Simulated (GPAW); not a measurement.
Crystal: HgS.

```
CELL_PARAMETERS angstrom
0.00000 2.92585 2.92585
2.92585 0.00000 2.92585
2.92585 2.92585 0.00000
ATOMIC_POSITIONS crystal
Hg 0.00000 0.00000 0.00000
S 0.75000 0.75000 0.75000
```

Measurements of this composition are mostly on another form, of space group No. 152.

| Quantity | Value |
| --- | --- |
| Program | GPAW 26.7.0 |
| Task | relaxation of cell and atoms |
| Functional | PBE |
| Potentials or basis | GPAW PAW data sets (gpaw-data 1.2.1) |
| Cutoff | 600 eV |
| Basis | pw |
| k mesh | 6 × 6 × 6 |
| Occupations | fermi-dirac, width 0.05 eV |
| Spin | no spin polarisation |

At the start: pressure 4.8 GPa; volume 25.05 Å³/atom.

Question: Where does the relaxation end?

Answer: Over 4 steps the energy falls by 29.3 meV/atom and the volume is 27.09 Å³/atom (+8.1 %); space group F-43m (No. 216, to 0.05 Å).

The path:
| step | energy change (eV) | largest force (eV/Å) | pressure (GPa) | volume (Å³) |
| --- | --- | --- | --- | --- |
| 1 | 0.0000 | 0.0000 | 4.82 | 50.09 |
| 2 | -0.0219 | 0.0000 | 3.69 | 50.91 |
| 3 | -0.0581 | 0.0000 | 0.33 | 53.85 |
| 4 | -0.0585 | 0.0000 | 0.03 | 54.17 |

Final structure:
```xyz
2
Lattice="0.0000 3.0032 3.0032 3.0032 0.0000 3.0032 3.0032 3.0032 0.0000" Properties=species:S:1:pos:R:3 pbc="T T T"
Hg    0.0000    0.0000    0.0000
S     4.5047    4.5047    4.5047
```

Caveat: the real-space grid changes only in steps as the cell moves.

Cost: the PBE cell relaxation behind this (2 atoms in its input) took 43 s (wall time) on one thread of Arm Neoverse V1. The host was shared with other jobs, which can slow a run.
